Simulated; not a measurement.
**Straining Ag**

All numbers below come from DFT r2SCAN, scalar-relativistic, plane waves, PAW. Run with 500 eV cutoff, 16×16×16 k-mesh, Gaussian smearing of 0.10 eV, no spin polarisation.

Starting point, cell and atoms relaxed:

```xyz
2
Lattice="3.2685 0.0000 0.0000 0.0000 3.2685 0.0000 0.0000 0.0000 3.2685" Properties=species:S:1:pos:R:3 pbc="T T T"
Ag    0.0000    0.0000    0.0000
Ag    1.6343    1.6343    1.6343
```

Deformation: all cell vectors scaled alike, the atoms relaxed, all within the symmetry that the strain leaves. Energies are extrapolated to zero smearing. Stress is positive in compression, on the Cartesian axes of the cell above. On this cell's mesh the reference holds a stress of up to 0.21 GPa.

Strains computed: -4.5, -3.0, -1.5, +1.5, +3.0, +4.5 %.

Task: At which strain does the energy stand 119.3 meV/atom over the relaxed crystal with σxx = 20.02, σyy = 20.02, σzz = 20.02 GPa?

Result: -4.5 %.

This bcc form isn't the element's structure at ambient conditions.

Cost: 7 runs of about 0.97 core-minutes in all, on Intel Xeon Platinum 8488C (Sapphire Rapids) (shared hosts).